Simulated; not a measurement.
# Run on EuN (Fm-3m) — parallel moments

Computed with an electronic-structure code, DFT, PBE, all-electron LAPW, scalar-relativistic.

Command: `dft run input.yaml --threads 2 --pin off --max-ram 6144MiB --backend cpu --events-out ev --progress --plain --runs-dir out`

```yaml
crystal:
  lattice:
    - [0.0, 2.507, 2.507]
    - [-2.507, 2.507, 0.0]
    - [-2.507, -2.507, 5.014]
  atoms:
    - { symbol: Eu, position: [0.0, 0.0, 0.0], spin: 7.0 }
    - { symbol: Eu, position: [0.0, 0.5, 0.5], spin: 7.0 }
    - { symbol: "N", position: [0.5, 0.25, 0.75] }
    - { symbol: "N", position: [0.5, 0.75, 0.25] }
magnetization:
  spin_polarized: true
kpoints:
  mp_grid: { grid: [10, 10, 10] }
scf:
  occupations: { method: fermi_dirac, width: 0.05 }
hamiltonian:
  xc: pbe
  pseudopotentials: { kind: all_electron, lapw: { basis_error: 0.001 } }
output:
  forces: true
  stress: true
  eigenvalues: true
  populations: true
```

Output:

```
Eu: projections on atomic orbitals take those of the free atom 1s2 2s2 2p6 3s2 3p6 3d10 4s2 4p6 4d10 4f7 5s2 5p6 5d0 6s2, of charge +0.00 (hamiltonian.pseudopotentials.projection_atoms)
N: projections on atomic orbitals take those of the free atom 1s2 2s2 2p3, of charge +0.00 (hamiltonian.pseudopotentials.projection_atoms)
LAPW: plane waves up to 8.851 Å⁻¹, error target 1.0e-3 eV per atom; small_component_spin mean_spin; N in spheres of 1.024 Å, 7 of its electrons in bands, Dirac shells []; Eu in spheres of 1.483 Å, 35 of its electrons in bands, Dirac shells [] (how accurate: hamiltonian.pseudopotentials.lapw.basis_error, Limitations)
Engine: dft
Pseudopotentials: kind: all_electron
Pseudopotential: Eu, LAPW, valence charge 35, lapw/all_electron/scalar/gaussian/Eu, Koelling and Harmon's equation, gaussian nucleus
Pseudopotential: N, LAPW, valence charge 7, lapw/all_electron/scalar/gaussian/N, Koelling and Harmon's equation, gaussian nucleus
Functional definition: PBE
  parameter kappa = 0.804
  parameter beta = 0.06672455060314922
  exchange = pbe_x(kappa = kappa, mu = beta*pi^2/3)
  correlation = pbe_c(beta = beta)
Crystal: 4 atoms, lattice volume = 63.026 Å³
Basis set: ecut = 298.4954957034074 eV, 707 PW (Γ), exchange–correlation at level 2
Bands: 59, of which v1, the nominal top of the filled ones, is band 42 counted from 1 (41 counted from 0)
Symmetry: 24 space group operations
Space group: Fm-3m (ITA 225), of the structure as read, at distance tolerance 4.0e-5 Å
Magnetic group: BNS 225.116 (UNI 1618), of the structure as read, at distance tolerance 4.0e-5 Å
k-points: 116 of 1000
Non-local potential: Eu, projectors of the file, none
Non-local potential: N, projectors of the file, none
Initial density: superposition of atomic densities (chi_scale 0.1, normalization cell)
Starting moments: Σ|m| = 14 μB on 2 of 4 sites
Initial wavefunctions: plane waves of lowest kinetic energy (no species holds an atomic orbital)
Functional: x = pbe(κ = 0.804, μ = 0.2195149727645171), c = pbe(β = 0.06672455060314922)
iter 1 solved again at ethr=1.25e-2 eV; its pass at ethr=1.00e-1 eV (dr2=1.05e1 eV) is discarded
SCF iter   1: F=—  HF=-593123.673017 eV  |F-HF|=—  |Δ(HF+E_count)|=         —  Δρ=6.02e-2 (↑6.02e-2 ↓4.37e-2)  dr2=1.05e1  dr2_m=6.32e-2  M=13.669 μB ∫|m|=13.669 μB  β_m=0.30  ethr=1.25e-2  ⟨swp⟩=2.0  Hψ=84865  notcnv=0
Mixer restart at iter 1: flushing history
preconditioner: auto → Kerker (q_TF=auto, 2.862 Å⁻¹)  [metal: Δε(μ)=0.000 eV  Ē_g=12.363 eV  σ=0.050 eV  W_gap=0.00  n_scr=28 (ndim 8)  ℏωp=29.6 eV  f_vac=0.000  D(μ)=11.36/eV (n_scr^D=220)]
spin=Collinear: Kerker preconditioning applied to the charge; magnetization (m = ρ↑ − ρ↓) channel mixes plain (no charge-response kernel on spin).
SCF iter   2: F=—  HF=-593125.277146 eV  |F-HF|=—  |Δ(HF+E_count)|=    1.60e0  Δρ=3.76e-2 (↑2.19e-2 ↓3.76e-2)  dr2=2.64e0  dr2_m=1.90e-1  M=12.165 μB ∫|m|=13.450 μB  β_m=0.35  ethr=1.25e-2  ⟨swp⟩=2.0  Hψ=39442  notcnv=0
SCF iter   3: F=—  HF=-593125.794733 eV  |F-HF|=—  |Δ(HF+E_count)|=   5.18e-1  Δρ=2.49e-2 (↑1.43e-2 ↓2.49e-2)  dr2=1.14e0  dr2_m=8.69e-2  M=12.013 μB ∫|m|=13.553 μB  β_m=0.60  ethr=3.15e-3  ⟨swp⟩=2.0  Hψ=41231  notcnv=0
SCF iter   4: F=—  HF=-593126.661171 eV  |F-HF|=—  |Δ(HF+E_count)|=         —  Δρ=6.97e-3 (↑5.42e-3 ↓6.97e-3)  dr2=1.68e-1  dr2_m=6.42e-4  M=12.000 μB ∫|m|=13.661 μB  β_m=0.57  ethr=1.35e-3  ⟨swp⟩=2.0  Hψ=42338  notcnv=0
the basis was enlarged: its passes take 4.8 MiB over the memory plan, 2 of 2 planned eigensolver slots
SCF iter   5: F=—  HF=-593126.654373 eV  |F-HF|=—  |Δ(HF+E_count)|=         —  Δρ=4.88e-3 (↑4.88e-3 ↓4.27e-3)  dr2=9.03e-2  dr2_m=3.29e-4  M=12.000 μB ∫|m|=13.594 μB  β_m=0.57  ethr=2.00e-4  ⟨swp⟩=2.0  Hψ=42038  notcnv=0
Mixer restart at iter 5: flushing history
SCF iter   6: F=—  HF=-593126.699318 eV  |F-HF|=—  |Δ(HF+E_count)|=   4.49e-2  Δρ=3.17e-3 (↑2.99e-3 ↓3.17e-3)  dr2=4.11e-2  dr2_m=6.06e-5  M=12.000 μB ∫|m|=13.619 μB  β_m=0.62  ethr=1.08e-4  ⟨swp⟩=2.0  Hψ=40136  notcnv=0
SCF iter   7: F=—  HF=-593126.709043 eV  |F-HF|=—  |Δ(HF+E_count)|=   9.72e-3  Δρ=2.99e-3 (↑2.99e-3 ↓2.28e-3)  dr2=3.16e-2  dr2_m=1.56e-4  M=12.000 μB ∫|m|=13.583 μB  β_m=0.55  ethr=4.89e-5  ⟨swp⟩=2.0  Hψ=39771  notcnv=0
iter 8 solved again at ethr=3.35e-6 eV; its pass at ethr=3.76e-5 eV (dr2=2.81e-3 eV) is discarded
SCF iter   8: F=—  HF=-593126.723737 eV  |F-HF|=—  |Δ(HF+E_count)|=   1.47e-2  Δρ=8.78e-4 (↑8.78e-4 ↓7.26e-4)  dr2=2.81e-3  dr2_m=8.69e-6  M=12.000 μB ∫|m|=13.589 μB  β_m=0.61  ethr=3.35e-6  ⟨swp⟩=2.0  Hψ=65892  notcnv=0
SCF iter   9: F=—  HF=-593126.724109 eV  |F-HF|=—  |Δ(HF+E_count)|=   3.72e-4  Δρ=3.17e-4 (↑2.97e-4 ↓3.17e-4)  dr2=3.37e-4  dr2_m=3.65e-6  M=12.000 μB ∫|m|=13.583 μB  β_m=0.81  ethr=3.34e-6  ⟨swp⟩=2.0  Hψ=40315  notcnv=0
SCF iter  10: F=—  HF=-593126.724316 eV  |F-HF|=—  |Δ(HF+E_count)|=   2.07e-4  Δρ=1.22e-4 (↑1.22e-4 ↓8.95e-5)  dr2=3.22e-5  dr2_m=1.20e-6  M=12.000 μB ∫|m|=13.582 μB  β_m=0.90  ethr=4.01e-7  ⟨swp⟩=2.3  Hψ=40355  notcnv=0
SCF iter  11: F=—  HF=-593126.724377 eV  |F-HF|=—  |Δ(HF+E_count)|=   6.16e-5  Δρ=6.62e-5 (↑6.62e-5 ↓2.29e-5)  dr2=5.55e-6  dr2_m=5.13e-7  M=12.000 μB ∫|m|=13.582 μB  β_m=0.95  ethr=3.84e-8  ⟨swp⟩=2.5  Hψ=40567  notcnv=0
SCF iter  12: F=—  HF=-593126.724388 eV  |F-HF|=—  |Δ(HF+E_count)|=   1.12e-5  Δρ=8.84e-6 (↑6.65e-6 ↓8.84e-6)  dr2=7.18e-8  dr2_m=2.32e-8  M=12.000 μB ∫|m|=13.583 μB  β_m=0.98  ethr=6.60e-9  ⟨swp⟩=2.9  Hψ=41092  notcnv=0
SCF iter  13: F=—  HF=-593126.724389 eV  |F-HF|=—  |Δ(HF+E_count)|=   3.86e-7  Δρ=2.22e-6 (↑1.15e-6 ↓2.22e-6)  dr2=3.30e-9  dr2_m=1.04e-9  M=12.000 μB ∫|m|=13.583 μB  β_m=0.88  ethr=8.54e-11  ⟨swp⟩=3.0  Hψ=41905  notcnv=0
SCF iter  14: F=-593126.724389 eV  HF=-593126.724389 eV  |F-HF|=2.54e-8  |Δ(HF+E_count)|=   3.41e-8  Δρ=1.43e-6 (↑1.43e-6 ↓9.36e-7)  dr2=1.81e-9  dr2_m=4.43e-10  M=12.000 μB ∫|m|=13.583 μB  ethr=1.46e-11 (applied; sched 3.93e-12)  ⟨swp⟩=2.9  Hψ=40533  notcnv=0
SCF 1 converged in 14 iterations: F = -593126.724389 eV  dr2 = 1.81e-9
SCF converged after 14 iterations
Magnetization: 12.0000 μB (48.0000 up, 36.0000 down)
Absolute magnetization: 13.5831 μB (∫|ρ↑−ρ↓|)
Spin contamination: 0.4561 ħ² per cell (⟨S²⟩ above its minimum at these occupations)
Per-site moments (μB) at R_I (Å): [(6.30087087542875, 1.482800360077849), (6.30087087542875, 1.482800360077849), (-0.37600057413783317, 1.02419960256494), (-0.37600057413783317, 1.02419960256494)]
Free energy (F): -593126.724389 eV
Harris-Foulkes:  -593126.724389 eV  (|F-HF|=2.54e-8)
Internal energy: -593126.675019 eV  (E = F + TS)
E sigma→0 (E₀):  -593126.699704 eV
Entropy (-TS):   -0.049369 eV (-12.342 meV/atom)
Fermi energy:    15.944767 eV
--- Per-component energies (eV) ---
  E_band       = -7635.335608
  E_kinetic    = 642749.695745
  E_xc         = -13610.930574
  E_electrostatic = -1222265.440190  (all electrons and nuclei)
  E_smearing   = -0.049369  (= −TS)
  E_closure    = 0.000000  (closes the sum)
  E_atoms      = -593085.512895  (free atoms, spherical and without spin; not in F)
  Σ components = -593126.724389   (vs F -593126.724389, Δ=0.00e0)
  Basis errors (estimates in eV, not in F): energy 2.3e-4 per atom: plane waves 1.7e-4 (1.0e-4 summed), levels above the bands 1.4e-66, relativity 1.1e-7, radial functions 5.6e-5, core shells 2.1e-10; eigenvalues (radial functions only) 1.5e-6; not estimated: angular momenta, meshes, grids; target (lapw.basis_error) 1.0e-3; muffin-tin radii N 1.024 Å, Eu 1.483 Å
--- Forces (eV/Å), atoms counted from 1 ---
  atom   1  Eu    -0.00000000     0.00000000     0.00000000
  atom   2  Eu    -0.00000000     0.00000000     0.00000000
  atom   3  N      0.00000000     0.00000000     0.00000000
  atom   4  N      0.00000000     0.00000000     0.00000000
  max |Σ_I F_I| component: 2.14e-30 eV/Å
--- Stress (GPa, compression-positive) ---
        2.206994       0.006675      -0.006675
        0.006675       2.206994      -0.006675
       -0.006675      -0.006675       2.206994
  P = ⅓ Tr σ = 2.2070 GPa (22.070 kbar)
--- Band table (eV; the first three rows and the last of 232) ---
  k-point 0 ↑: bands = ["-358.8933", "-358.8933", "-329.4040", "-329.4040", "-240.6900", "-240.6900", "-240.6898", "-240.6898", "-240.6898", "-240.6898", "-117.1947", "-117.1947", "-117.1946", "-117.1946", "-117.1946", "-117.1946", "-117.1863", "-117.1863", "-117.1863", "-117.1863", "-24.5692", "-24.4534", "-4.0780", "-2.7872", "-2.7872", "-2.6840", "-2.6839", "-2.6839", "3.5581", "5.3575", "12.30 …
  k-point 1 ↑: bands = ["-358.8933", "-358.8933", "-329.4040", "-329.4040", "-240.6900", "-240.6900", "-240.6898", "-240.6898", "-240.6898", "-240.6898", "-117.1947", "-117.1947", "-117.1946", "-117.1946", "-117.1946", "-117.1946", "-117.1863", "-117.1863", "-117.1863", "-117.1863", "-24.5664", "-24.4562", "-4.0495", "-2.7847", "-2.7847", "-2.7264", "-2.6865", "-2.6865", "3.6089", "5.3167", "12.36 …
  k-point 2 ↑: bands = ["-358.8933", "-358.8933", "-329.4040", "-329.4040", "-240.6900", "-240.6900", "-240.6898", "-240.6898", "-240.6898", "-240.6898", "-117.1947", "-117.1947", "-117.1946", "-117.1946", "-117.1946", "-117.1946", "-117.1863", "-117.1863", "-117.1863", "-117.1863", "-24.5583", "-24.4646", "-3.9657", "-2.8459", "-2.7775", "-2.7775", "-2.6939", "-2.6939", "3.7533", "5.1983", "12.53 …
  k-point 115 ↓: bands = ["-359.1286", "-359.1286", "-324.1923", "-324.1923", "-235.4978", "-235.4978", "-235.4975", "-235.4975", "-235.4975", "-235.4975", "-112.1312", "-112.1312", "-112.1312", "-112.1312", "-111.9655", "-111.9655", "-111.9655", "-111.9655", "-111.9655", "-111.9655", "-21.6243", "-21.6243", "-1.9474", "-1.9474", "-1.3049", "-1.3049", "-0.8881", "-0.8881", "4.3263", "4.3263", "13. …
--- Löwdin populations: 4 sites ---
  site symbol       q [e]    m [muB]
     0     Eu     62.4799     6.4481
     1     Eu     62.4799     6.4481
     2      N      7.4835    -0.4630
     3      N      7.4835    -0.4630
  spilling = 0.000524 (of n_electrons = 140.000000)
```

populations.tsv:

```
# site	symbol	l	j	q_up	q_dn
# orbitals = lowdin
# n_electrons = 140.000000
# spilling = 0.000524
# projection_atom_Eu: 1s2 2s2 2p6 3s2 3p6 3d10 4s2 4p6 4d10 4f7 5s2 5p6 5d0 6s2
# projection_atom_N: 1s2 2s2 2p3
0	Eu	0_1S	-	0.999999	0.999999
0	Eu	0_2S	-	0.999974	0.999973
0	Eu	0_3S	-	0.999652	0.999640
0	Eu	0_4S	-	0.996375	0.996272
0	Eu	0_5S	-	0.942442	0.945002
0	Eu	0_6S	-	0.184603	0.166200
0	Eu	1_2P	-	3.000000	3.000000
0	Eu	1_3P	-	2.999995	2.999995
0	Eu	1_4P	-	2.999720	2.999703
0	Eu	1_5P	-	2.972529	2.969838
0	Eu	2_3D	-	4.999998	4.999999
0	Eu	2_4D	-	4.999719	4.999843
0	Eu	2_5D	-	1.019082	0.856177
0	Eu	3_4F	-	6.349916	0.083237
1	Eu	0_1S	-	0.999999	0.999999
1	Eu	0_2S	-	0.999974	0.999973
1	Eu	0_3S	-	0.999652	0.999640
1	Eu	0_4S	-	0.996375	0.996272
1	Eu	0_5S	-	0.942442	0.945002
1	Eu	0_6S	-	0.184603	0.166200
1	Eu	1_2P	-	3.000000	3.000000
1	Eu	1_3P	-	2.999995	2.999995
1	Eu	1_4P	-	2.999720	2.999703
1	Eu	1_5P	-	2.972529	2.969838
1	Eu	2_3D	-	4.999998	4.999999
1	Eu	2_4D	-	4.999719	4.999843
1	Eu	2_5D	-	1.019082	0.856177
1	Eu	3_4F	-	6.349916	0.083237
2	N	0_1S	-	0.997764	0.997732
2	N	0_2S	-	0.740512	0.757991
2	N	1_2P	-	1.771950	2.217516
3	N	0_1S	-	0.997764	0.997732
3	N	0_2S	-	0.740512	0.757991
3	N	1_2P	-	1.771950	2.217516
```

Site moments (μB): Eu1 6.30, Eu2 6.30, N3 -0.38, N4 -0.38. Cell moment 12.00 μB.

The magnetic group in the log treats spin as a scalar label, without spin–orbit coupling.

Without U a semilocal functional puts the f levels too near the Fermi level, which can change moments and the order of magnetic states; site and cell moments are spin moments. Spin–orbit coupling is left out although heavy atoms are present. With open f shells a run can end in a state that isn't the lowest. None of this fixes the real material's magnetic order: only patterns that fit the cell were computed, at zero temperature, with a functional that can overstate moments.

It took 3.2 min on 2 threads of Arm Neoverse V1, with other jobs on the host, peak memory 1.7 GiB.
